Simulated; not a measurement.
**MoRu: what symmetry allows forces and stress to be**

```yaml
crystal:
  lattice:
    - [2.77741, 0.00000, 0.00000]
    - [-1.38871, 2.40531, 0.00000]
    - [0.00000, 0.00000, 4.46371]
  atoms:
    - { symbol: Mo, position: [0.66667, 0.33333, 0.00000] }
    - { symbol: Ru, position: [0.38734, 0.66667, 0.50000] }
```

Theory: DFT PBE, scalar-relativistic, plane waves, PAW.

Settings: cutoff 420 eV, Γ-centred mesh 15×15×8 on the computed 2-atom cell, Gaussian smearing of 0.10 eV; no spin polarisation.

This distorted cell has space group Pm, with 2 operations.

Without a calculation: in which directions can each atom feel a force?

A force must be left unchanged by every operation that keeps its atom in place, so it lies in the space that those operations leave fixed. Atoms that the group maps onto each other feel forces of one size.
```json
{"atom": "Mo1", "site symmetry": "m", "operations at the site": "2", "equivalent to atom": "1", "allowed force (Cartesian)": "in the plane normal to (0.00, 0.00, 1.00)"}
{"atom": "Ru2", "site symmetry": "m", "operations at the site": "2", "equivalent to atom": "2", "allowed force (Cartesian)": "in the plane normal to (0.00, 0.00, 1.00)"}
```

That leaves 4 independent force components of 6, tied by 2 conditions that the forces sum to zero, so 2 remain. A relaxation in this cell that keeps the symmetry moves the atoms in these directions alone.

And the stress tensor?

It must be invariant under the point group, which leaves 4 independent components: yz, xz vanish.

Do the computed values obey this?

Yes. Forces (eV/Å):
```
Mo1  0.429 -0.018  0.000
Ru2 -0.429  0.018  0.000
```

Stress (GPa, compression positive, xx yy zz yz xz xy): -2.26 -1.85 -2.30 0.00 0.00 -2.15. The program imposes the same operations on density, forces and stress, so this confirms the analysis and is no independent test of the calculation.

Cost: the PBE single point behind this (2 atoms in its input) needed 17 s of wall time on one thread (processor not recorded). The command was `dft run input.yaml --threads 1 --pin off --max-ram 1331MiB --backend cpu --events-out ev --progress --plain --runs-dir out`. The program was a development build.
